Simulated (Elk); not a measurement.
Ru in Elk: tuning mixer

Input of the first run (mixer Broyden); the others differ in this setting and in those tied to it:

File elk.in:

```
tasks
  0

xctype
  20

rgkmax
  8.0

gmaxvr
  14.0

lmaxapw
  9

lmaxo
  8

nrmtscf
  1.5

nempty
  8

epspot
  1e-06

epsengy
  1e-05

maxscl
  80

stype
  3

swidth
  0.001837466

mixtype
  3

tforce
  .true.

sppath
  './'

avec
  5.11322094801 0.00000000000 0.00000000000
  -2.55661047401 4.42817923622 0.00000000000
  0.00000000000 0.00000000000 8.09161829304

atoms
  1
  'Ru.in'
  2
  0.6666666667 0.3333333333 0.7500000000   0.000 0.000 0.000
  0.3333333333 0.6666666667 0.2500000000   0.000 0.000 0.000

ngridk
  11 11 6
```

Contents of Ru.in:

```
 'Ru'                                       : spsymb
 'ruthenium'                                : spname
  -44.0000                                  : spzn
   184239.3393                              : spmass
  0.301511E-06    2.3900    45.0592    600    : rminsp, rmt, rmaxsp, nrmt
  15                                        : nstsp
   1   0   1   2.00000  T                   : nsp, lsp, ksp, occsp, spcore
   2   0   1   2.00000  T
   2   1   1   2.00000  T
   2   1   2   4.00000  T
   3   0   1   2.00000  T
   3   1   1   2.00000  T
   3   1   2   4.00000  T
   3   2   2   4.00000  T
   3   2   3   6.00000  T
   4   0   1   2.00000  F
   4   1   1   2.00000  F
   4   1   2   4.00000  F
   4   2   2   4.00000  F
   4   2   3   3.00000  F
   5   0   1   1.00000  F
   1                                        : apword
    0.1500   0  F                           : apwe0, apwdm, apwve
   0                                        : nlx
   6                                        : nlorb
   0   2                                    : lorbl, lorbord
    0.1500   0  F                           : lorbe0, lorbdm, lorbve
    0.1500   1  F
   1   2                                    : lorbl, lorbord
    0.1500   0  F                           : lorbe0, lorbdm, lorbve
    0.1500   1  F
   2   2                                    : lorbl, lorbord
    0.1500   0  F                           : lorbe0, lorbdm, lorbve
    0.1500   1  F
   0   2                                    : lorbl, lorbord
    0.1500   0  F                           : lorbe0, lorbdm, lorbve
   -2.8048   0  T
   1   2                                    : lorbl, lorbord
    0.1500   0  F                           : lorbe0, lorbdm, lorbve
   -1.6670   0  T
   2   2                                    : lorbl, lorbord
    0.1500   0  F                           : lorbe0, lorbdm, lorbve
   -0.1922   0  T
```

Potentials or basis: APW+lo.

Command:

```console
$ OMP_NUM_THREADS=16 elk
```

Hardware: 16 threads of Arm Neoverse N1.

```
                     mixer  energy less the last converged row (meV/atom)  SCF cycles  wall time (s)  peak memory (GiB)
                   Broyden                                          -0.01          17            7.3               0.23
        Broyden, history 3                                          -0.01          17            7.3               0.22
       Broyden, history 10                                          -0.01          18            7.7               0.23
           adaptive linear                                           0.00          23            9.7               0.22
adaptive linear, beta0 0.2                                           0.01          19            8.1               0.22
                linear 0.1                                  not converged           -              -                  -
                linear 0.3                                          -0.12          39             16               0.22
    Broyden on the density                                           0.00          16            6.9               0.23
```

Fastest here: Broyden on the density (6.9 s), level within noise with Broyden, Broyden, history 3, Broyden, history 10, adaptive linear, beta0 0.2; slowest of those that converged: linear 0.3 (16 s). These are single runs, one after another on one machine, so differences under about a fifth mean little.

Caveat: with lmaxo under 10 this program's forces and energies of distorted or low-symmetry cells aren't converged.
